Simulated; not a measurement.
## Which way does BaO + SrTe ⇌ BaTe + SrO run?

Plane-wave DFT with scalar-relativistic PAW potentials, cutoff 500 eV, Γ-centred meshes chosen by cell and gap, Gaussian smearing with energies taken to zero width. Every cell was relaxed (cell and atoms) in a run of its own, within the symmetry of its start. Functional: r2SCAN.

Total energies hold large constants for each element; a whole number of eV per atom of each element is taken off below, which cancels in a balanced reaction.

| compound | lowest structure computed | structures tried | V (Å³/atom) | gap on mesh (eV) | E (eV per formula unit, common shift removed) |
| --- | --- | --- | --- | --- | --- |
| BaO | Fm-3m | 3 | 21.30 | 2.38 | -5.9620 |
| SrTe | Fm-3m | 1 | 37.63 | 2.17 | -4.0263 |
| BaTe | Fm-3m | 1 | 44.05 | 2.00 | -4.5256 |
| SrO | Fm-3m | 2 | 17.18 | 3.80 | -6.0553 |

Question: Work out the reaction energy at 0 K.

Answer: ΔE = E(BaTe) + E(SrO) − E(BaO) − E(SrTe) = -0.593 eV, or -57 kJ per mole of reaction (-148 meV/atom). The right side is lower: Ba takes Te and Sr takes O. The smaller cation ends with the smaller anion, the pairing that gives the greater sum of ionic lattice energies, which go as 1/(r₊ + r₋). All four are computed as solids; where they are solids at ordinary conditions entropy changes little. A lower structure that wasn't tried would shift the value, and mixed crystals may lie lower than either side.

Spin-orbit coupling is left out, which matters for the bands of heavy elements.

Run times: 4 timed runs behind this (r2SCAN cell relaxation; inputs of 2 atoms) took 9.8 to 37 s of wall time each, on one thread of various Arm Neoverse processors (where recorded). Some hosts were shared with other jobs. The program was a development build.
